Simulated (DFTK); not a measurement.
**Sb under changes of volume**

One of the cells (30.206 Å³/atom); the others are scaled copies at fixed shape and fractional positions:

```
Sb
1.0
     2.15420    1.24373    3.75800
    -2.15420    1.24373    3.75800
     0.00000   -2.48746    3.75800
Sb
2
Direct
  0.76651 0.76651 0.76651
  0.23349 0.23349 0.23349
```

* Program: DFTK 0.8.2
* Functional: BLYP
* Potentials or basis: cp2k.nc.sr.pbe.v0_1.semicore.gth (PBE, GTH)
* Cutoff: 544 eV
* k mesh: 5 × 5 × 5
* Occupations: fermi-dirac, width 0.05 eV
* Spin: no spin polarisation

```tsv
volume (Å³/atom)	energy over the lowest point (meV/atom)	pressure (GPa)	largest force (eV/Å)
28.393	153.85	11.3	0.243
28.998	114.16	9.6	0.134
29.602	80.85	8.0	0.032
30.206	53.33	6.5	0.063
30.810	30.98	5.2	0.151
31.414	?	?	?
32.018	0.00	3.0	0.310
```

Task: What does the run at 31.414 Å³/atom give?

Result: Energy over the lowest point 13.36 meV/atom; pressure 4.0 GPa; largest force 0.233 eV/Å.

Worked out: A Birch-Murnaghan fit of order 3 (a polynomial in V^(-2/3)) to the other rows has no minimum within the range. It gives 13.35 meV/atom at 31.414 Å³/atom, against the run's 13.36, and -dE/dV = 4.1 GPa, against 4.0.

Energies are extrapolated to zero smearing.

Caveats: the minimum lies near or beyond the end of the volumes run; GTH potentials come without recommended cutoffs, and this one wasn't checked for convergence; the potentials were made for another functional, which shifts forces and pressure.

Run times: 7 timed runs behind this (BLYP single point; inputs of 2 atoms) took 11 to 16 s of wall time each (median 15 s), on one thread of Intel Xeon Platinum 8375C (Ice Lake). Launch command: `julia --threads=1 run.jl`. The hosts were shared with other jobs, which can slow a run.
